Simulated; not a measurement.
# Fe: a slab and its surfaces, (111), 7 layers

Aim: cut a slab of Fe (111), 7 layers from the relaxed bulk, relax it, and get surface energy and work function. Methods of the runs shown: LAPW. Companion runs by PAW are cited. Its runs: bulk in the slab's orientation (LAPW); the reference run (LAPW); at the positions relaxed by PAW (LAPW); vacuum of 9 Å (LAPW).

Method: DFT, PBE, all-electron LAPW, scalar-relativistic.

1 further run of the same task is left out (it didn't finish).

### 1 The system as given

The structure is cubic, space group Im-3m (No. 229). Conventional cell: a = 2.831 Å, b = 2.831 Å, c = 2.831 Å, α = 90.00°, β = 90.00°, γ = 90.00°. Fe (site symmetry m-3m) is surrounded by 8 Fe at 2.45 Å.

Structure file:

```
CELL_PARAMETERS angstrom
0.00000 2.83135 -2.83135
-2.83135 0.00000 2.83135
1.41568 1.41568 1.41568
ATOMIC_POSITIONS crystal
Fe 0.00000 0.00000 0.00000
Fe 0.33333 0.66667 0.33333
Fe 0.66667 0.33333 0.66667
```

Atoms are numbered in the order of the input: Fe1, Fe2, Fe3.

### 2 Bulk in the slab's orientation, LAPW

Contents of input.yaml:

```yaml
crystal:
  lattice:
    - [0.0, 2.831353335, -2.831353335]
    - [-2.831353335, 0.0, 2.831353335]
    - [1.4156766675, 1.4156766675, 1.4156766675]
  atoms:
    - { symbol: Fe, position: [0.0, 0.0, 0.0], spin: 2.5 }
    - { symbol: Fe, position: [0.333333333, 0.666666667, 0.333333333], spin: 2.5 }
    - { symbol: Fe, position: [0.666666667, 0.333333333, 0.666666667], spin: 2.5 }
magnetization:
  spin_polarized: true
kpoints:
  mp_grid: { grid: [11, 11, 15] }
scf:
  occupations: { method: fermi_dirac, width: 0.1 }
hamiltonian:
  xc: pbe
  pseudopotentials: { kind: all_electron, lapw: { basis_error: 0.001 } }
output:
  forces: true
  stress: true
  eigenvalues: true
```

Command:

```sh
$ dft run input.yaml --threads 4 --pin off --max-ram 12288MiB --backend cpu --events-out ev --progress --plain --runs-dir out
```

### 4 Slab as cut, LAPW

Contents of input.yaml:

```yaml
crystal:
  lattice:
    - [4.0041382862, 0.0, 0.0]
    - [-2.0020691431, 3.4676854761, 0.0]
    - [0.0, 0.0, 20.904]
  atoms:
    - { symbol: Fe, position: [0.0, 0.0, 0.3827007311], spin: 2.5 }
    - { symbol: Fe, position: [0.333333334, 0.666666666, 0.4218004874], spin: 2.5 }
    - { symbol: Fe, position: [0.666666667, 0.333333333, 0.4609002436], spin: 2.5 }
    - { symbol: Fe, position: [0.0, 0.0, 0.4999999998], spin: 2.5 }
    - { symbol: Fe, position: [0.333333334, 0.666666666, 0.5390997564], spin: 2.5 }
    - { symbol: Fe, position: [0.666666667, 0.333333333, 0.5781995126], spin: 2.5 }
    - { symbol: Fe, position: [0.0, 0.0, 0.6172992689], spin: 2.5 }
magnetization:
  spin_polarized: true
kpoints:
  mp_grid: { grid: [11, 11, 1] }
scf:
  occupations: { method: fermi_dirac, width: 0.1 }
hamiltonian:
  xc: pbe
  pseudopotentials: { kind: all_electron, lapw: { basis_error: 0.001 } }
output:
  forces: true
  stress: true
  eigenvalues: true
  populations: true
  dos: { projected: true, de: 0.2, e_range: [-14, 8] }
efield:
  axis: 3
  amplitude: 0
  dipole_correction: true
```

### 5 At the positions relaxed by PAW, LAPW

Contents of input.yaml:

```yaml
crystal:
  lattice:
    - [4.0041382862, 0.0, 0.0]
    - [-2.0020691431, 3.4676854761, 0.0]
    - [0.0, 0.0, 20.904]
  atoms:
    - { symbol: Fe, position: [0.0, 0.0, 0.38641641], spin: 2.5 }
    - { symbol: Fe, position: [0.3333333333, 0.6666666667, 0.4247813447], spin: 2.5 }
    - { symbol: Fe, position: [0.6666666667, 0.3333333333, 0.4561644636], spin: 2.5 }
    - { symbol: Fe, position: [0.0, 0.0, 0.5000000167], spin: 2.5 }
    - { symbol: Fe, position: [0.3333333333, 0.6666666667, 0.5438355386], spin: 2.5 }
    - { symbol: Fe, position: [0.6666666667, 0.3333333333, 0.5752186359], spin: 2.5 }
    - { symbol: Fe, position: [0.0, 0.0, 0.6135835903], spin: 2.5 }
magnetization:
  spin_polarized: true
kpoints:
  mp_grid: { grid: [11, 11, 1] }
scf:
  occupations: { method: fermi_dirac, width: 0.1 }
hamiltonian:
  xc: pbe
  pseudopotentials: { kind: all_electron, lapw: { basis_error: 0.001 } }
output:
  forces: true
  stress: true
  eigenvalues: true
efield:
  axis: 3
  amplitude: 0
  dipole_correction: true
```

### 6 Vacuum of 9 Å, LAPW

Contents of input.yaml:

```yaml
crystal:
  lattice:
    - [4.0041382862, 0.0, 0.0]
    - [-2.0020691431, 3.4676854761, 0.0]
    - [0.0, 0.0, 13.7487]
  atoms:
    - { symbol: Fe, position: [0.0, 0.0, 0.3273035728], spin: 2.5 }
    - { symbol: Fe, position: [0.3333333333, 0.6666666667, 0.3856349492], spin: 2.5 }
    - { symbol: Fe, position: [0.6666666667, 0.3333333333, 0.4333509308], spin: 2.5 }
    - { symbol: Fe, position: [0.0, 0.0, 0.5000000251], spin: 2.5 }
    - { symbol: Fe, position: [0.3333333333, 0.6666666667, 0.5666490719], spin: 2.5 }
    - { symbol: Fe, position: [0.6666666667, 0.3333333333, 0.6143650207], spin: 2.5 }
    - { symbol: Fe, position: [0.0, 0.0, 0.6726964272], spin: 2.5 }
magnetization:
  spin_polarized: true
kpoints:
  mp_grid: { grid: [11, 11, 1] }
scf:
  occupations: { method: fermi_dirac, width: 0.1 }
hamiltonian:
  xc: pbe
  pseudopotentials: { kind: all_electron, lapw: { basis_error: 0.001 } }
output:
  forces: true
  stress: true
  eigenvalues: true
efield:
  axis: 3
  amplitude: 0
  dipole_correction: true
```

(Steps that only read results are left out.)

What does the calculation give? Wanted: surface energy; work function; outer layer spacing (for each run or level that gives them).

**Answer**, as computed:

```
                      quantity          value
surface energy (LAPW, relaxed)      2.79 J/m²
 work function (LAPW, relaxed)        3.99 eV
 surface energy (PAW, relaxed)      2.79 J/m²
  work function (PAW, relaxed)        3.99 eV
     outer layer spacing (PAW)  0.82 → 0.80 Å
```

**Reading.** By LAPW the surface costs 2.86 J/m² as cut and 2.79 J/m² relaxed. Vacuum of 9 Å moves the work function by less than 0.01 eV (LAPW). The outermost spacing changes by -1.9 % (PAW). Vacuum of 9 Å moves the work function by less than 0.01 eV (PAW). Thickness wasn't converged, and no reconstruction was sought. Other magnetic orders may lie lower; this is the state that the run reached. The program warned that the vacuum holds more density than its bound, so energies and levels may be slightly off.

**Sources of the measured values.**

The phase is α-iron, space group Im-3m, stable at ambient pressure up to 911 °C and ferromagnetic below its Curie point. Values from reference works are called compiled below; they set the scale and are not fine tests.

The lattice constant is 2.83873 ± 0.00010 Å at room temperature and 4.2 GPa, from Rietveld refinement of neutron diffraction [2]. The bcc iron had formed by decomposition of a deuteride and made up just under half of the sample by mass [2]. A calculation should be compared at that pressure, since the lattice constant is larger at ambient pressure. In a 44 nm epitaxial film on MgO(001), EXAFS gives a nearest-neighbour distance of 2.467 ± 0.004 Å, with a general statistical error of 0.01 Å for such distances [5]. This is slightly below the usual bulk distance at ambient pressure.

The compiled room-temperature elastic constants are C₁₁ = 237, C₁₂ = 141 and C₄₄ = 116 GPa [1]. Polycrystalline iron has a Young's modulus of 213 GPa and a shear modulus of 83 GPa [8], which call for an orientational average of the calculated constants.

The compiled cohesive energy is 4.28 eV per atom at 0 K, relative to neutral ground-state atoms [7]. The α–γ transition at 911 °C takes up 0.90 kJ/mol [12]. It starts from paramagnetic iron, as the Curie point is 770 °C [10], so it does not measure the energy difference between ferromagnetic bcc and fcc iron at zero kelvin.

The same neutron refinement gives a moment of 2.1 ± 1.1 μB per atom [2], too uncertain to test a calculation; the usual value is roughly 2.2 μB. The compiled hyperfine field, from ⁵⁷Fe Mössbauer spectroscopy at 298 K, has a magnitude of 33.04 ± 0.03 T [3]; its sign is negative. The compiled spin-wave stiffness is 281 meV Å², one of several literature values between 266 and 310 meV Å² listed there [11], and the anisotropy constant K₁ is 4.8 × 10⁴ J/m³ at room temperature [9].

Low-temperature calorimetry gives a compiled electronic specific heat coefficient of 5.0 mJ/(mol K²) and a Debye temperature of 464 K [6]. The former includes many-body enhancement and so exceeds what the bare band density of states gives.

Valence-band photoemission at normal emission from epitaxial Fe on ZnSe(001) shows overlapping structures 0.3 and 0.8 eV below the Fermi level, and a further peak at 2.6 eV that is clear above two monolayers [13]. Earlier work on bulk Fe(001), quoted there, places the majority-spin features near Γ at 0.7 and 2.3 eV, and assigns a feature at 0.3 eV to minority spin [13]. Angular integration and photon energy may account for part of the difference. These are peak positions, not exact band energies at Γ, and correlation narrows the measured d bands relative to Kohn–Sham bands.

For the pure metal, the Fe 2p₃/₂ binding energy and the L₃ absorption edge both lie at 707.2 ± 0.1 eV [4]. Both involve a core hole, so neither should be compared with a ground-state core eigenvalue.

Sources

[1] a printed reference work, on elastic constants and waves in cubic crystals
[2] "Hexagonal Close-packed Iron Hydride behind the Conventional Phase Diagram" (2019, doi:10.1038/s41598-019-48817-7)
[3] a printed reference work, on Moessbauer parameters of iron-bearing minerals
[4] "Chemical Interaction and Electronic Structure in a Compositionally Complex Alloy: a Case Study by means of X-ray Absorption and X-ray Photoelectron Spectroscopy" (2020, arXiv:2009.11398)
[5] "Crystal structure and local ordering in epitaxial Fe$_{100-x}$Ga$_x$/MgO(001) films" (2018, arXiv:1802.08740)
[6] a printed reference work, on low temperature specific heats of metals
[7] a printed reference work, on covalent crystals and cohesive energies of elements
[8] a printed reference work, on elastic moduli of polycrystals and temperature coefficients
[9] a printed reference work, on magnetic properties of transition metals for spintronics
[10] a printed reference work, on magnetic properties of alloys, antiferromagnets and ferromagnetic elements
[11] a printed reference work, on exchange stiffness and micromagnetic parameters of ferromagnets
[12] a printed reference work, on enthalpies of phase change and heat capacities
[13] "Interface bonding of a ferromagnetic/semiconductor junction : a photoemission study of Fe/ZnSe(001)" (2006, arXiv:cond-mat/0601710)

Cost: 9 timed runs behind this needed 5.8 s to 2.6 min of wall time each (median 40 s), on 4 threads of Intel Xeon Platinum 8488C (Sapphire Rapids). The hosts were shared with other jobs. The program was a development build.
